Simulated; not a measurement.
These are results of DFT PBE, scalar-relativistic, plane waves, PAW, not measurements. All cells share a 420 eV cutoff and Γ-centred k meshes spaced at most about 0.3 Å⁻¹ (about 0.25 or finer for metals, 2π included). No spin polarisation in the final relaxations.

Temperature and zero-point effects are left out. Lower structures may exist.

Question: Order these relaxed structures of CdS by energy, lowest first, with the energy over the lowest of them.
A.

```xyz
2
Lattice="3.7885 0.0000 0.0000 -1.8942 3.2809 0.0000 0.0000 0.0000 3.4454" Properties=species:S:1:pos:R:3 pbc="T T T"
Cd    0.0000    2.1873    1.7227
S     0.0000    0.0000    0.0000
```

B.

```xyz
4
Lattice="4.1971 0.0000 0.0000 -2.0986 3.6348 0.0000 0.0000 0.0000 6.8279" Properties=species:S:1:pos:R:3 pbc="T T T"
Cd    0.0000    2.4232    0.0284
Cd    2.0986    1.2116    3.4424
S     0.0000    2.4232    2.6003
S     2.0986    1.2116    6.0143
```

C.

```xyz
2
Lattice="0.0000 2.7475 2.7475 2.7475 0.0000 2.7475 2.7475 2.7475 0.0000" Properties=species:S:1:pos:R:3 pbc="T T T"
Cd    0.0000    0.0000    0.0000
S     2.7475    2.7475    2.7475
```

D.

```xyz
4
Lattice="3.1979 0.0000 0.0000 0.0000 5.9451 0.0000 0.0000 0.0000 7.7332" Properties=species:S:1:pos:R:3 pbc="T T T"
Cd    1.5989    0.0000    1.3758
Cd    1.5989    0.0000    6.3573
S     1.5989    4.9101    3.8666
S     1.5989    1.0350    3.8666
```

Answer: B (0 meV/atom), C (136 meV/atom), A (333 meV/atom), D (860 meV/atom). Forms: B wurtzite type, P6_3mc; C rock salt type, Fm-3m; A tungsten carbide type, P-6m2; D Pmmm. Counting S atoms around Cd (those within 1.25 times the shortest such distance or 1.15 times the sum of covalent radii, 1.27 where that leaves under three): B has Cd 4; C has Cd 6; A has Cd 6; D has Cd 2. D holds S–S pairs (shortest 2.07 Å) (bonds between like non-metal atoms; other contacts aren't counted).

No dispersion correction is applied, so the spacing and binding between layers, chains or molecules are poorly described (Pmmm), and this can change margins and order among such cells. The P6_3mc cell at 26.0 Å³/atom was relaxed from a cell as deposited in COD. The Fm-3m cell at 20.7 Å³/atom was relaxed from a Materials Project cell. Cells relaxed within their symmetry can be saddle points. Some candidate types were left out of the draw beforehand, so a known form may be missing.

Run times: 4 of the runs behind this (PBE cell relaxation; inputs of 2 to 4 atoms) took 38 s to 18 min of wall time each, on one thread of Intel Xeon at 2.5 GHz (Skylake/Cascade Lake). Launch command: `dft run input.yaml --threads 1 --pin off --max-ram 2560MiB --backend cpu --events-out ev --progress --plain --runs-dir out`. The hosts were shared, and the program was a development build.
